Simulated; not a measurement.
# A crystal of composition WCl6 at more than one level of theory

Plane-wave PAW calculations, scalar-relativistic unless spin-orbit coupling is named; Γ-centred meshes, relaxations with the symmetry kept. Pressure is positive in compression. No spin polarisation at the first level.

Cutoff 420 eV; k points 6×6×6 on the computed 7-atom cell (Γ-centred); Gaussian smearing, width 0.02 eV; no spin polarisation.

Structure relaxed with PBE+D3(BJ):

```
CELL_PARAMETERS angstrom
3.06365 1.76880 5.58966
-3.06365 1.76880 5.58966
0.00000 -3.53760 5.58966
ATOMIC_POSITIONS crystal
W 0.00000 0.00000 0.00000
Cl 0.38349 0.08379 0.77058
Cl 0.77058 0.38349 0.08379
Cl 0.08379 0.77058 0.38349
Cl 0.61651 0.91621 0.22942
Cl 0.22942 0.61651 0.91621
Cl 0.91621 0.22942 0.61651
```

Q: What changes with r2SCAN+D3(BJ) (relaxed anew)?

A:
| level | cell | cutoff (eV) | k mesh | primitive cell | V (Å³/atom) | P (GPa; residual where relaxed) | gap on mesh (eV) |
| --- | --- | --- | --- | --- | --- | --- | --- |
| PBE+D3(BJ) | relaxed | 420 | 6×6×6 | a = 6.62 Å, b = 6.62 Å, c = 6.62 Å, α = 55.18°, β = 55.18°, γ = 55.18° | 26.0 | 0.00 | 1.67 |
| r2SCAN+D3(BJ) | relaxed | 500 | 6×6×6 | a = 6.59 Å, b = 6.59 Å, c = 6.59 Å, α = 55.08°, β = 55.08°, γ = 55.08° | 25.6 | -0.01 | 1.88 |

Spin-orbit coupling is left out. The D3 damping used with r2SCAN was fitted together with a three-body term that is left out here.

Cost: 2 runs of about 3.7 core-minutes in all, on Arm Neoverse V2 (shared hosts).